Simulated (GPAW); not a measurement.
Runs of GPAW 26.7.0 on MgS (Niningerite). It takes space group Fm-3m (No. 225, cubic). Conventional cell: a = 5.203 Å, b = 5.203 Å, c = 5.203 Å, α = 90.00°, β = 90.00°, γ = 90.00°. S (site symmetry m-3m) has 6 Mg at 2.60 Å as nearest neighbours. Mg (site symmetry m-3m) has 6 S at 2.60 Å as nearest neighbours. 

```tsv
task	level	potentials or basis	cell	k mesh	cutoff (eV)	smearing	maxiter	data set	optimizer	fmax	max steps	gap on the mesh (eV)	pressure (GPa)	V0 of scaled cells (Å³/atom)	relaxed volume (Å³/atom)	B0 (GPa)
equation of state	PBE	GPAW PAW data sets (gpaw-data 1.2.1), other valence, pw	as given	7 × 7 × 7	800	fermi-dirac 0.05 eV	150	Mg 2	-	-	-	-	-	17.95	-	74
single point	r2SCAN	GPAW PAW data sets (gpaw-data 1.2.1), newer versions, pw	as given	7 × 7 × 7	650	fermi-dirac 0.05 eV	80	S v3	-	-	-	(a)	0.1	-	-	-
electron localisation function	LDA	the program's PAW data sets (release 1.2.1) made for this functional, other valence, pw	as given	5 × 5 × 5	680	fermi-dirac 0.01 eV	150	Mg 2	-	-	-	2.92	(d)	-	-	-
relaxation of cell and atoms	PBE+D3(BJ)	GPAW PAW data sets (gpaw-data 1.2.1), pw	relaxed	9 × 9 × 9	800	fermi-dirac 0.05 eV	150	-	BFGS	0.02 eV/Å	60	2.99	0.1	-	17.09	-
relaxation of cell and atoms	PBE+D4	GPAW PAW data sets (gpaw-data 1.2.1), pw	relaxed	9 × 9 × 9	800	fermi-dirac 0.05 eV	150	-	BFGS	0.02 eV/Å	60	2.97	0.0	-	17.26	-
band structure	LDA	the program's PAW data sets (release 1.2.1) made for this functional, pw	as given	7 × 7 × 7	800	fermi-dirac 0.05 eV	150	-	-	-	-	2.78	-3.3	-	-	-
equation of state	PBE	GPAW PAW data sets (gpaw-data 1.2.1), pw	as given	9 × 9 × 9	800	fermi-dirac 0.05 eV	150	-	-	-	-	-	-	17.86	-	74
equation of state	PBEsol	PAW data sets generated in the run's folder for this functional, pw	as given	9 × 9 × 9	800	fermi-dirac 0.05 eV	150	-	-	-	-	-	-	17.41	-	(b)
equation of state	PBE	GPAW PAW data sets (gpaw-data 1.2.1), pw	as given	7 × 7 × 7	800	fermi-dirac 0.05 eV	150	-	-	-	-	-	-	17.87	-	74
band structure	PW91	PAW data sets generated in the run's folder for this functional, pw	as given	7 × 7 × 7	800	fermi-dirac 0.05 eV	150	-	-	-	-	3.03	1.1	-	-	-
relaxation of cell and atoms	PBEsol	PAW data sets generated in the run's folder for this functional, pw	relaxed	9 × 9 × 9	800	fermi-dirac 0.05 eV	150	-	BFGS	0.02 eV/Å	60	2.87	0.0	-	(c)	-
relaxation of cell and atoms	PBE	GPAW PAW data sets (gpaw-data 1.2.1), pw	relaxed	9 × 9 × 9	800	fermi-dirac 0.05 eV	150	-	BFGS	0.02 eV/Å	60	2.89	0.0	-	17.85	-
```

Alike in all rows: no spin polarisation.

**Question.** Fill in the values left out.

**Answer.** (a) 3.70; (b) 78; (c) 17.40; (d) -2.3.

Caveats: an odd mesh through Γ misses points on the zone boundary, where band edges often lie (some runs); the real-space grid changes only in steps as the cell moves (some runs); the cutoff is short for stress and forces, so pressures can be off by a GPa or more (some runs); the mesh misses the band edges, which the band path finds closer together (some runs); the PAW data sets were made with another functional, which shifts forces and pressure a little (some runs).

Not every run made on this cell is shown here.

Run times: 12 timed runs behind this (inputs of 2 atoms) took 4.7 s to 3.3 min of wall time each (median 44 s), on one thread of various AMD EPYC, Arm Neoverse and Intel Xeon processors. Among them: LDA band structure, 13 s; PBE+D3(BJ) cell relaxation, 41 s; PW91 band structure, 42 s; PBEsol cell relaxation, 53 s; PBE equation of state (3 runs), 40 s to 1.8 min each; PBEsol equation of state, 3.3 min. Each time covers all that its run computed. The hosts were shared, so the times are rough.
